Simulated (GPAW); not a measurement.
# Al (Fm-3m) in GPAW: a series of runs, part 2 of 2

GPAW 26.7.0. The steps go on from the part before.

### Step 5. Relaxation of cell and atoms, PBEsol+D3(BJ)+ATM

run.py

```python
from ase import Atoms
from ase.calculators.mixing import SumCalculator
from ase.filters import FrechetCellFilter
from ase.io import write
from ase.optimize import BFGS
from dftd3.ase import DFTD3
from gpaw import GPAW, PW, setup_paths

setup_paths.insert(0, '.')

atoms = Atoms(['Al'],
              cell=[[0.0, 2.024805, 2.024805],
                    [2.024805, 0.0, 2.024805],
                    [2.024805, 2.024805, 0.0]],
              scaled_positions=[[0.0, 0.0, 0.0]],
              pbc=True)

calc = GPAW(mode=PW(600),
            xc='PBEsol',
            kpts={'size': (11, 11, 11), 'gamma': True},
            occupations={'name': 'fermi-dirac', 'width': 0.05},
            nbands=7,
            convergence={'density': 1e-05, 'forces': 0.0001},
            maxiter=150,
            txt='gpaw.txt')
atoms.calc = SumCalculator([calc, DFTD3(damping='d3bj', params_tweaks=dict(method='pbesol', atm=True))])
opt = BFGS(FrechetCellFilter(atoms), trajectory='relax.traj', logfile='-')
done = opt.run(fmax=0.02, steps=60)
calc.write('gs.gpw')
write('result.traj', atoms)
print('Converged:', done)
print('Cell:', atoms.cell.cellpar().round(4))
print('Volume:', round(atoms.get_volume(), 4))
print(atoms.get_scaled_positions().round(5))
```

Potentials or basis: PAW data sets generated in the run's folder for this functional, pw.

Command:

```bash
$ gpaw-setup -f PBEsol Al
$ OMP_NUM_THREADS=1 python run.py
```

gpaw.txt:

```text
__  _  _
 | _ |_)|_||  |
 |__||  | ||/\| - 26.7.0

Input parameters:
  mode=PW(ecut=600.0),
  convergence={'density': 1e-05, 'forces': 0.0001},
  kpts=MonkhorstPack(size=(11, 11, 11), gamma=True),
  maxiter=150,
  nbands=7,
  occupations=Occupations(name='fermi-dirac', width=0.05),
  xc=XC(name='PBEsol')

Diagonalizing LCAO Hamiltonian
Converting LCAO to pw mode

       Al

Atoms  # Å, Bohr magnetons
|   | symbol |        x |        y |        z |    initial magnetic moments |
|---|--------|----------|----------|----------|-----------------------------|
| 0 |     Al | 0.000000 | 0.000000 | 0.000000 | ( 0.0000,  0.0000,  0.0000) |

Unit cell  # Å
| periodic |        x |        y |        z |  lengths |    angles |
|----------|----------|----------|----------|----------|-----------|
|      yes | 0.000000 | 2.024805 | 2.024805 | 2.863507 | 60.000000 |
|      yes | 2.024805 | 0.000000 | 2.024805 | 2.863507 | 60.000000 |
[... 700 lines left out ...]
|      yes |  1.986960 | 1.986960 | -0.000000 | 2.809986 | 60.000000 |

Number of symmetries: 48
Symmetry operations  # r_c * U_cc + t_c -> r_c
|    | kind |            matrix            |
|----|------|------------------------------|
|  0 |  σ   |  1, 0, 0,  1, 0,-1,  1,-1, 0 |
|  1 |  C2  |  1, 0, 0,  1,-1, 0,  1, 0,-1 |
|  2 |  E   |  1, 0, 0,  0, 1, 0,  0, 0, 1 |
|  3 |  σ   |  1, 0, 0,  0, 0, 1,  0, 1, 0 |
|  4 |  C4  |  1, 0,-1,  1, 0, 0,  1,-1, 0 |
|  5 |  S6  |  1, 0,-1,  1,-1, 0,  1, 0, 0 |
|  6 |  σ   |  1, 0,-1,  0, 1,-1,  0, 0,-1 |
|  7 |  C3  |  1, 0,-1,  0, 0,-1,  0, 1,-1 |
|  8 |  S6  |  1,-1, 0,  1, 0, 0,  1, 0,-1 |
[... 148 lines left out ...]
SCF iterations
|iter     | |      energy | eigst |  dens |force |
|---------|-|-------------|-------|-------|------|
|iter:   1| |   -4.088672 | -4.35 |       |      |
|iter:   2| |   -4.088671 | -8.07c| -3.00 |      |
|iter:   3| |   -4.088669c| -6.80 | -3.03 |      |
|iter:   4| |   -4.088669c| -7.53c| -3.58 |      |
|iter:   5| |   -4.088669c| -8.54c| -4.58 |      |
|iter:   6| |   -4.088669c| -9.05c| -5.05c|      |
|iter:   7| |   -4.088669c|-10.10c| -6.28c|-24.99c|
[... 30 lines left out ...]
No gap
No difference between direct/indirect transitions

Stress tensor  # eV/Ang^3
|         x |         y |         z |
|-----------|-----------|-----------|
| -0.019271 | -0.000000 |  0.000000 |
| -0.000000 | -0.019271 |  0.000000 |
|  0.000000 |  0.000000 | -0.019271 |

Forces  # eV/Ang
|       x |        y |        z |
|---------|----------|----------|
| 0.00000 | -0.00000 | -0.00000 |  # Al   0

# Writing to gs.gpw (mode='')
```

stdout:

```text
Step          Energy          fmax
BFGS:    0       -4.390661        0.473866
BFGS:    1       -4.398653        0.311492
BFGS:    2       -4.404407        0.022872
BFGS:    3       -4.404436        0.000955
Converged: True
Cell: [ 2.81  2.81  2.81 60.   60.   60.  ]
Volume: 15.6891
[[0. 0. 0.]]
```

What came out:

- Free energy: -4.4064 eV
- Relaxed volume: 15.69 Å³/atom
- Relaxed cell: a = 2.810 Å, b = 2.810 Å, c = 2.810 Å, α = 60.00°, β = 60.00°, γ = 60.00°
- Space group after relaxing (to 0.05 Å): Fm-3m (No. 225)
- Energy gained by relaxing: 13.8 meV/atom
- Ionic steps: 4
- Pressure after relaxing: 0.0 GPa
- Band gap on the k mesh: none (metal or under the smearing width)
- Dispersion energy per atom: -0.316 eV

Step by step:
```csv
step,energy change (eV),largest force (eV/Å),pressure (GPa),volume (Å³)
1,0.0000,0.0000,-4.57,16.60
2,-0.0080,0.0000,-3.07,16.27
3,-0.0137,0.0000,0.23,15.65
4,-0.0138,0.0000,-0.01,15.69
```

Final structure:
```
CELL_PARAMETERS angstrom
0.00000 1.98696 1.98696
1.98696 0.00000 1.98696
1.98696 1.98696 0.00000
ATOMIC_POSITIONS crystal
Al 0.00000 0.00000 0.00000
```

Levels at points of the mesh, in eV from the Fermi level:
| k point | band 1 | band 2 | band 3 | band 4 |
| --- | --- | --- | --- | --- |
| (0.00, 0.00, 0.00) | -11.48 | 12.91 | 12.91 | 12.91 |

Caveat: the real-space grid changes only in steps as the cell moves; pairwise dispersion overbinds metals, which lowers pressure and volume.

### Step 6. Relaxation of cell and atoms, PBEsol+D4

run.py, as its differences from that of step 5:

```diff
@@ -5,3 +5,3 @@
 from ase.optimize import BFGS
-from dftd3.ase import DFTD3
+from dftd4.ase import DFTD4
 from gpaw import GPAW, PW, setup_paths
@@ -25,3 +25,3 @@
             txt='gpaw.txt')
-atoms.calc = SumCalculator([calc, DFTD3(damping='d3bj', params_tweaks=dict(method='pbesol', atm=True))])
+atoms.calc = SumCalculator([calc, DFTD4(method='pbesol')])
 opt = BFGS(FrechetCellFilter(atoms), trajectory='relax.traj', logfile='-')
```

Potentials or basis: PAW data sets generated in the run's folder for this functional, pw.

Command:

```bash
$ gpaw-setup -f PBEsol Al
$ OMP_NUM_THREADS=1 python run.py
```

Hardware: 1 thread of Arm Neoverse N1, shared host.

It converged, with:

```yaml
Free_energy: -4.3010 eV
Relaxed_volume: 15.85 Å³/atom
Relaxed_cell: a = 2.819 Å, b = 2.819 Å, c = 2.819 Å, α = 60.00°, β = 60.00°, γ = 60.00°
Space_group_after_relaxing_to_0.05_Å: Fm-3m (No. 225)
Energy_gained_by_relaxing: 8.5 meV/atom
Ionic_steps: 3
Pressure_after_relaxing: 0.1 GPa
Band_gap_on_the_k_mesh: none (metal or under the smearing width)
Dispersion_energy_per_atom: -0.208 eV
```

The path:
```
step  energy change (eV)  largest force (eV/Å)  pressure (GPa)  volume (Å³)
   1              0.0000                0.0000           -3.61        16.60
   2             -0.0050                0.0000           -2.40        16.34
   3             -0.0085                0.0000            0.14        15.85
```

Final structure:
```
Al
1.0
     0.00000    1.99369    1.99369
     1.99369    0.00000    1.99369
     1.99369    1.99369    0.00000
Al
1
Cartesian
  0.0000 0.0000 0.0000
```

Levels at points of the mesh, in eV from the Fermi level:
```
           k point  band 1  band 2  band 3  band 4
(0.00, 0.00, 0.00)  -11.41   12.85   12.85   12.85
```

Caveat: the real-space grid changes only in steps as the cell moves; pairwise dispersion overbinds metals, which lowers pressure and volume.

### Step 7. The runs side by side

| level | gap on the mesh (eV) | pressure (GPa) | relaxed volume (Å³/atom) |
| --- | --- | --- | --- |
| PBEsol | none | 0.0 | 16.23 |
| PBEsol+D3 | none | 0.1 | 15.90 |
| PBEsol+D3(BJ) | none | 0.0 | 15.63 |
| PBEsol+D3(BJ)+ATM | none | 0.0 | 15.69 |
| PBEsol+D4 | none | 0.1 | 15.85 |

Alike in all rows: task relaxation of cell and atoms; potentials or basis PAW data sets generated in the run's folder for this functional, pw; no spin polarisation; cell relaxed; k mesh 11 × 11 × 11; cutoff (eV) 600; smearing fermi-dirac 0.05 eV.

Caveats: the real-space grid changes only in steps as the cell moves; pairwise dispersion overbinds metals, which lowers pressure and volume (some runs).

Total energies depend on the potentials used, so only differences within one code and one set of settings carry meaning.

### Step 8. Comparison with measurements

Step 2. The cell as given is a measured one (16.60 Å³/atom); PBEsol puts the equilibrium volume -2.2 % from it, thermal expansion not counted.

Step 3. The cell as given is a measured one (16.60 Å³/atom); PBEsol+D3 puts the equilibrium volume -4.2 % from it, thermal expansion not counted.

Step 4. The cell as given is a measured one (16.60 Å³/atom); PBEsol+D3(BJ) puts the equilibrium volume -5.9 % from it, thermal expansion not counted.

Step 5. The cell as given is a measured one (16.60 Å³/atom); PBEsol+D3(BJ)+ATM puts the equilibrium volume -5.5 % from it, thermal expansion not counted.

Step 6. The cell as given is a measured one (16.60 Å³/atom); PBEsol+D4 puts the equilibrium volume -4.5 % from it, thermal expansion not counted.
